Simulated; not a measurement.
# CdO (Monteponite) (Fm-3m): notebook, part 2 of 2

Earlier steps stand in the parts before.

**3. Single point, PBE+D4, 12.19 Å³/atom (volume scaled by 0.94)**

File input.yaml:

```yaml
crystal:
  lattice:
    - [0.0, 2.3015375624, 2.3015375624]
    - [2.3015375624, 0.0, 2.3015375624]
    - [2.3015375624, 2.3015375624, 0.0]
  atoms:
    - { symbol: Cd, position: [0.0, 0.0, 0.0] }
    - { symbol: O, position: [0.5, 0.5, 0.5] }
hamiltonian:
  xc: pbe
  pseudopotentials: { kind: paw }
  dispersion: d4
kpoints:
  mp_grid: { grid: [10, 10, 10] }
scf:
  occupations: { method: fermi_dirac, width: 0.05 }
output:
  forces: true
  stress: true
  eigenvalues: true
```

Potentials or basis: built-in PAW.

On the command line:

```bash
$ dft run input.yaml --threads 2 --pin off --max-ram 5120MiB --backend cpu --events-out ev --progress --plain --runs-dir out
```

Output:

```text
Warning: RAYON_NUM_THREADS=2 ignored (pool sized by the plan → 2); use --threads N
Engine: dft, aarch64-unknown-linux-gnu
Pseudopotentials: kind: paw
Pseudopotential: Cd, paw, valence charge 20, recommended cutoff 420 eV (normal), Cd.paw
Pseudopotential: O, paw, valence charge 6, recommended cutoff 420 eV (normal), O.paw
Functional definition: PBE
  parameter kappa = 0.804
  parameter beta = 0.06672455060314922
  exchange = pbe_x(kappa = kappa, mu = beta*pi^2/3)
  correlation = pbe_c(beta = beta)
Crystal: 2 atoms, lattice volume = 24.383 Å³
Basis set: ecut = 420 eV, 531 PW (Γ), exchange–correlation on 48×48×48 points (8 copies of the dense FFT grid, shifted against one another)
Bands: 17, of which v1, the nominal top of the filled ones, is band 13 counted from 1 (12 counted from 0)
Symmetry: 48 space group operations
Space group: Fm-3m (ITA 225), of the structure as read, at distance tolerance 2.9e-5 Å
k-points: 47 of 1000
Non-local potential: Cd, projectors of the file, l = 0: 3, l = 1: 2, l = 2: 2, l = 3: 1
Non-local potential: O, projectors of the file, l = 0: 2, l = 1: 2, l = 2: 1
PAW form: soft (Blöchl's): semilocal exchange-correlation on the pseudo side does not see the compensation charge
PAW one-centre angular grid: Cd, 590 points (default); XC on 64 Gauss nodes
PAW one-centre angular grid: O, 110 points (default); XC on 64 Gauss nodes
Initial density: superposition of atomic densities (neutral atoms: chi_scale 0, normalization atom), corrected by the library's trained network
Initial wavefunctions: pseudopotential atomic-orbital guess
Functional: x = pbe(κ = 0.804, μ = 0.2195149727645171), c = pbe(β = 0.06672455060314922)
SCF iter   1: F=—  HF=-8821.975113 eV  |F-HF|=—  |Δ(HF+E_count)|=         —  Δρ=1.52e-3  dr2=3.36e-4  ethr=1.77e-3  ⟨swp⟩=5.1  Hψ=3577  notcnv=0
[... 11 lines left out ...]
Harris-Foulkes:  -8821.975447 eV  (|F-HF|=3.64e-11)
Internal energy: -8821.974930 eV  (E = F + TS)
E sigma→0 (E₀):  -8821.975189 eV
Entropy (-TS):   -0.000517 eV (-0.259 meV/atom)
Fermi energy:    14.147704 eV
--- Per-component energies (eV) ---
  E_band       = -322.089624
  E_kinetic    = 682.413953
  E_local      = -2922.309185  (includes V_loc(G=0)·N_el)
  E_nonlocal   = 84.163832
  E_hartree    = 1364.719858
  E_xc         = -251.111025
  E_vxc        = -316.689242  (∫ρ·V_xc dr)
  E_paw        = -4243.410903  (= ΣΔE_a)
  E_vpaw       = -579.111008  (= ΣTr[D̂ρ^β])
  E_aug_tail   = 0.002401  (compensation charges beyond the density's cutoff)
  E_ewald      = -3535.779083
  E_disp       = -0.664778  (pairwise vdW)
  E_smearing   = -0.000517  (= −TS)
  E_closure    = -0.000000  (closes the sum)
  Σ components = -8821.975447   (vs F -8821.975447, Δ=0.00e0)
--- Forces (eV/Å), atoms counted from 1 ---
  atom   1  Cd    -0.00000000     0.00000000    -0.00000000
  atom   2  O      0.00000000    -0.00000000     0.00000000
  max |Σ_I F_I| component: 1.49e-29 eV/Å
--- Stress (GPa, compression-positive) ---
       12.978694      -0.000000       0.000000
       -0.000000      12.978694       0.000000
        0.000000       0.000000      12.978694
  P = ⅓ Tr σ = 12.9787 GPa (129.787 kbar)
--- Band table (eV; the first three rows and the last of 47) ---
  k-point 0: bands = ["-86.4676", "-47.5628", "-47.5628", "-47.5628", "-3.8589", "7.1505", "7.1505", "7.1505", "7.4985", "7.4985", "12.3682", "12.3682", "12.3682", "13.7056", "28.5187", "31.4601", "31.4601"]
  k-point 1: bands = ["-86.4675", "-47.5650", "-47.5631", "-47.5631", "-3.7797", "7.0980", "7.1670", "7.1670", "7.4138", "7.4138", "11.5427", "12.5414", "12.5414", "14.6888", "27.6203", "30.6920", "30.6920"]
  k-point 2: bands = ["-86.4671", "-47.5706", "-47.5640", "-47.5640", "-3.5645", "6.8979", "7.0106", "7.0106", "7.4246", "7.4246", "10.6178", "12.9669", "12.9669", "16.1090", "25.5086", "29.1016", "29.1016"]
  k-point 46: bands = ["-86.4656", "-47.5798", "-47.5760", "-47.5718", "-3.0187", "6.8174", "6.9495", "7.1382", "7.9536", "8.2236", "10.3853", "10.9602", "11.9506", "20.0986", "22.9299", "23.4578", "25.5097"]
```

Wall time 0.87 s (2 threads of Arm Neoverse V1, shared host); peak memory 0.28 GiB.

Results:

* Free energy: -8821.9754 eV
* Pressure: 13.0 GPa
* Band gap on the k mesh: none (metal or under the smearing width)

Caveat: the pressure holds a Pulay correction of +0.6 GPa for the finite cutoff; pairwise dispersion overbinds metals, which lowers pressure and volume.

**4. Single point, PBE+D4, 12.45 Å³/atom (volume scaled by 0.96)**

Changes to input.yaml since step 3:

```diff
@@ -2,5 +2,5 @@
   lattice:
-    - [0.0, 2.3015375624, 2.3015375624]
-    - [2.3015375624, 0.0, 2.3015375624]
-    - [2.3015375624, 2.3015375624, 0.0]
+    - [0.0, 2.3177461075, 2.3177461075]
+    - [2.3177461075, 0.0, 2.3177461075]
+    - [2.3177461075, 2.3177461075, 0.0]
   atoms:
@@ -20 +20,5 @@
   eigenvalues: true
+  write_density: true
+  write_potential: true
+  elf: true
+  volumetric_format: npy
```

On the command line:

```bash
$ dft run input.yaml --threads 2 --pin off --max-ram 5120MiB --backend cpu --events-out ev --progress --plain --runs-dir out
```

Run time: 1.1 s. Hardware: 2 threads of Arm Neoverse V1, shared host; peak memory 0.28 GiB.

The run converged. Its results:

```
Free energy            : -8822.0110 eV
Pressure               : 9.1 GPa
Band gap on the k mesh : none (metal or under the smearing width)
```

Caveat: the pressure holds a Pulay correction of +0.5 GPa for the finite cutoff; pairwise dispersion overbinds metals, which lowers pressure and volume.

**5. Single point, PBE+D4, 12.71 Å³/atom (volume scaled by 0.98)**

File input.yaml:

```yaml
crystal:
  lattice:
    - [0.0, 2.3337310685, 2.3337310685]
    - [2.3337310685, 0.0, 2.3337310685]
    - [2.3337310685, 2.3337310685, 0.0]
  atoms:
    - { symbol: Cd, position: [0.0, 0.0, 0.0] }
    - { symbol: O, position: [0.5, 0.5, 0.5] }
hamiltonian:
  xc: pbe
  pseudopotentials: { kind: paw }
  dispersion: d4
kpoints:
  mp_grid: { grid: [10, 10, 10] }
scf:
  occupations: { method: fermi_dirac, width: 0.05 }
output:
  forces: true
  stress: true
  eigenvalues: true
```

On the command line:

```bash
$ dft run input.yaml --threads 2 --pin off --max-ram 5120MiB --backend cpu --events-out ev --progress --plain --runs-dir out
```

It took 0.88 s on 2 threads of Arm Neoverse V1, shared host; peak memory 0.28 GiB.

Results (log left out):

```
Free energy            : -8822.0347 eV
Pressure               : 5.6 GPa
Band gap on the k mesh : none (metal or under the smearing width)
```

Caveat: the pressure holds a Pulay correction of +0.5 GPa for the finite cutoff; pairwise dispersion overbinds metals, which lowers pressure and volume.

**6. Single point, PBE+D4, 12.97 Å³/atom**

Changes to input.yaml since step 5:

```diff
@@ -2,5 +2,5 @@
   lattice:
-    - [0.0, 2.3337310685, 2.3337310685]
-    - [2.3337310685, 0.0, 2.3337310685]
-    - [2.3337310685, 2.3337310685, 0.0]
+    - [0.0, 2.3495, 2.3495]
+    - [2.3495, 0.0, 2.3495]
+    - [2.3495, 2.3495, 0.0]
   atoms:
```

Potentials or basis: built-in PAW.

On the command line:

```bash
$ dft run input.yaml --threads 2 --pin off --max-ram 5120MiB --backend cpu --events-out ev --progress --plain --runs-dir out
```

Wall time 0.86 s (2 threads of Arm Neoverse V1, shared host); peak memory 0.28 GiB.

It converged, with:

```
Free energy            : -8822.0477 eV
Pressure               : 2.5 GPa
Band gap on the k mesh : none (metal or under the smearing width)
```

Caveat: the pressure holds a Pulay correction of +0.5 GPa for the finite cutoff; pairwise dispersion overbinds metals, which lowers pressure and volume.

**7. Single point, PBE+D4, 13.23 Å³/atom (volume scaled by 1.02)**

Changes to input.yaml since step 6:

```diff
@@ -2,5 +2,5 @@
   lattice:
-    - [0.0, 2.3495, 2.3495]
-    - [2.3495, 0.0, 2.3495]
-    - [2.3495, 2.3495, 0.0]
+    - [0.0, 2.3650600561, 2.3650600561]
+    - [2.3650600561, 0.0, 2.3650600561]
+    - [2.3650600561, 2.3650600561, 0.0]
   atoms:
```

On the command line:

```bash
$ dft run input.yaml --threads 2 --pin off --max-ram 5120MiB --backend cpu --events-out ev --progress --plain --runs-dir out
```

Wall time 0.84 s (2 threads of Arm Neoverse V1, shared host); peak memory 0.28 GiB.

It converged, with:

- Free energy: -8822.0511 eV
- Pressure: -0.3 GPa
- Band gap on the k mesh: none (metal or under the smearing width)

Caveat: the pressure holds a Pulay correction of +0.5 GPa for the finite cutoff; pairwise dispersion overbinds metals, which lowers pressure and volume.

**8. Single point, PBE+D4, 13.49 Å³/atom (volume scaled by 1.04)**

Changes to input.yaml since step 7:

```diff
@@ -2,5 +2,5 @@
   lattice:
-    - [0.0, 2.3650600561, 2.3650600561]
-    - [2.3650600561, 0.0, 2.3650600561]
-    - [2.3650600561, 2.3650600561, 0.0]
+    - [0.0, 2.3804180193, 2.3804180193]
+    - [2.3804180193, 0.0, 2.3804180193]
+    - [2.3804180193, 2.3804180193, 0.0]
   atoms:
@@ -20 +20,5 @@
   eigenvalues: true
+  write_density: true
+  write_potential: true
+  elf: true
+  volumetric_format: npy
```

On the command line:

```bash
$ dft run input.yaml --threads 2 --pin off --max-ram 5120MiB --backend cpu --events-out ev --progress --plain --runs-dir out
```

It took 1.1 s on 2 threads of Arm Neoverse V1, shared host; peak memory 0.28 GiB.

Results (log left out):

```
Free energy            : -8822.0462 eV
Pressure               : -2.8 GPa
Band gap on the k mesh : none (metal or under the smearing width)
```

Caveat: the pressure holds a Pulay correction of +0.5 GPa for the finite cutoff; pairwise dispersion overbinds metals, which lowers pressure and volume.

**9. Single point, PBE+D4, 13.75 Å³/atom (volume scaled by 1.06)**

File input.yaml:

```yaml
crystal:
  lattice:
    - [0.0, 2.3955803263, 2.3955803263]
    - [2.3955803263, 0.0, 2.3955803263]
    - [2.3955803263, 2.3955803263, 0.0]
  atoms:
    - { symbol: Cd, position: [0.0, 0.0, 0.0] }
    - { symbol: O, position: [0.5, 0.5, 0.5] }
hamiltonian:
  xc: pbe
  pseudopotentials: { kind: paw }
  dispersion: d4
kpoints:
  mp_grid: { grid: [10, 10, 10] }
scf:
  occupations: { method: fermi_dirac, width: 0.05 }
output:
  forces: true
  stress: true
  eigenvalues: true
```

Potentials or basis: built-in PAW.

On the command line:

```bash
$ dft run input.yaml --threads 2 --pin off --max-ram 5120MiB --backend cpu --events-out ev --progress --plain --runs-dir out
```

It took 0.86 s on 2 threads of Arm Neoverse V1, shared host; peak memory 0.28 GiB.

It converged, with:

```yaml
Free_energy: -8822.0335 eV
Pressure: -5.0 GPa
Band_gap_on_the_k_mesh: none (metal or under the smearing width)
```

Caveat: the pressure holds a Pulay correction of +0.5 GPa for the finite cutoff; pairwise dispersion overbinds metals, which lowers pressure and volume.

**10. Equation of state, PBE+D4**

Potentials or basis: built-in PAW.

This step only gathers the single runs of the series.

Results:

```yaml
Equilibrium_volume: 13.20 Å³/atom
Bulk_modulus: 135 GPa
Pressure_derivative_of_the_bulk_modulus: 4.7
```

Energy against volume, from the lowest point:
```csv
volume (Å³/atom),energy (meV/atom)
12.191,37.85
12.451,20.07
12.710,8.23
12.970,1.71
13.229,0.00
13.488,2.48
13.748,8.81
```
